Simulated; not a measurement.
**RbAu: a sublattice moved along a line**

Computed with an electronic-structure code, DFT LDA, scalar-relativistic, plane waves, PAW. Settings: plane waves to 420 eV, k-mesh 8×8×8 (Γ-centred), Gaussian smearing 0.03 eV. Spin–orbit coupling is left out, which matters for the heavy elements here. No spin polarisation. Energies are free energies at this smearing, counted from the undisturbed cell; pressure is positive in compression.

The undisturbed cell (as given, not relaxed at this level; it stands at -2.3 GPa):

```
CELL_PARAMETERS angstrom
4.09800 0.00000 0.00000
0.00000 4.09800 0.00000
0.00000 0.00000 4.09800
ATOMIC_POSITIONS crystal
Rb 0.50000 0.50000 0.50000
Au 0.00000 0.00000 0.00000
```

Every Rb atom is moved by x along the Cartesian unit vector (-0.577, -0.577, -0.577); the cell and all other atoms stay fixed.

| x (Å) | ΔE (meV/cell) | force along x on the moved atoms (eV/Å) | pressure (GPa) | gap on the mesh (eV) |
| --- | --- | --- | --- | --- |
| -0.3000 | 37.1 | 0.27 | -1.9 | 0.28 |
| -0.1500 | 8.7 | 0.12 | -2.2 | 0.18 |
| 0.0000 | 0.0 | 0.00 | -2.3 | 0.14 |
| 0.0375 | 0.5 | -0.03 | -2.3 | 0.14 |
| 0.0750 | 2.1 | ? | -2.3 | ? |
| 0.1125 | 4.9 | -0.09 | ? | ? |
| 0.1875 | 13.8 | -0.15 | -2.1 | 0.20 |
| 0.2250 | 20.1 | -0.19 | -2.0 | 0.23 |
| 0.2625 | 27.9 | -0.23 | -2.0 | 0.25 |

By symmetry 0.3000 repeats -0.3000, -0.2250 repeats 0.2250, 0.1500 repeats -0.1500, -0.0750 repeats 0.0750 in energy; the slope of the energy along the path changes sign there.

Question: Give the withheld values.

Answer: force along x on the moved atoms (eV/Å) at x (Å) = 0.0750: -0.06; gap on the mesh (eV) at x (Å) = 0.0750: 0.15; pressure (GPa) at x (Å) = 0.1125: -2.2; gap on the mesh (eV) at x (Å) = 0.1125: 0.16.

Cost: 9 of the runs behind this (LDA single point; inputs of 2 atoms) took 2.4 to 3.4 s of wall time each (median 2.5 s), on one thread of Arm Neoverse V1 (where recorded). Launch command of the longest: `dft run input.yaml --threads 1 --pin off --max-ram 1228MiB --backend cpu --events-out ev --progress --plain --runs-dir out`. Some hosts were shared with other jobs. The program was a development build.
